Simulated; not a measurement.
Crystal: Ta2O5.

```
CELL_PARAMETERS angstrom
3.67700 0.00000 0.00000
0.00000 3.89700 0.00000
0.00000 0.00000 6.21700
ATOMIC_POSITIONS crystal
Ta 0.00000 0.00000 0.00000
Ta 0.50000 0.00000 0.50000
O 0.00000 0.50000 0.00000
O 0.50000 0.00000 0.00000
O 0.50000 0.50000 0.50000
O 0.00000 0.00000 0.68100
O 0.00000 0.00000 0.31900
```

```yaml
Program: an electronic-structure code
Task: relaxation of cell and atoms
Functional: RPBE
Potentials_or_basis: built-in PAW
Cutoff: "420 eV (not typed: the program's choice for these potentials)"
k_mesh: 7 × 7 × 5
Occupations: fermi-dirac, width 0.05 eV
Spin: no spin polarisation
```

At the start: volume 12.73 Å³/atom.

Where does the relaxation end?

It ends after 9 steps and the volume is 13.63 Å³/atom (+7.1 %); space group Pmmm (No. 47, to 0.05 Å).

Step by step:
```csv
step,energy change (eV),largest force (eV/Å),volume (Å³)
1,0.0000,0.8697,89.09
2,-0.3018,0.6625,95.10
3,-0.3202,0.1125,94.95
4,-0.3239,0.0058,94.90
5,-0.3238,0.0008,94.95
6,-0.3616,0.0018,94.95
7,-0.3618,0.0042,95.32
8,-0.3616,0.0001,95.39
9,-0.3632,0.0000,95.39
```

Final structure:
```
Ta O
1.0
     3.70687    0.00000    0.00000
     0.00000    3.90152    0.00000
     0.00000    0.00000    6.59601
Ta O
2 5
Direct
  0.00000 0.00000 0.00000
  0.50000 0.00000 0.50000
  0.00000 0.50000 0.00000
  0.50000 0.00000 0.00000
  0.50000 0.50000 0.50000
  0.00000 0.00000 0.67987
  0.00000 0.00000 0.32013
```

Caveat: the plane-wave basis is chosen anew once the cell has moved, so the energies of steps on either side of that aren't comparable; the pressure holds a Pulay correction of +0.6 GPa for the finite cutoff; the PAW data sets come from PBE, with cores solved anew for the run's functional, which leaves a small shift of forces and pressure.

Cost: the RPBE cell relaxation behind this (7 atoms in its input) took 25 s of wall time on 4 threads of Arm Neoverse V1, with a peak memory of 0.48 GiB. The command was `dft run input.yaml --threads 4 --pin off --max-ram 11264MiB --backend cpu --events-out ev --progress --plain --runs-dir out`. The host was shared with other jobs. The program was a development build.
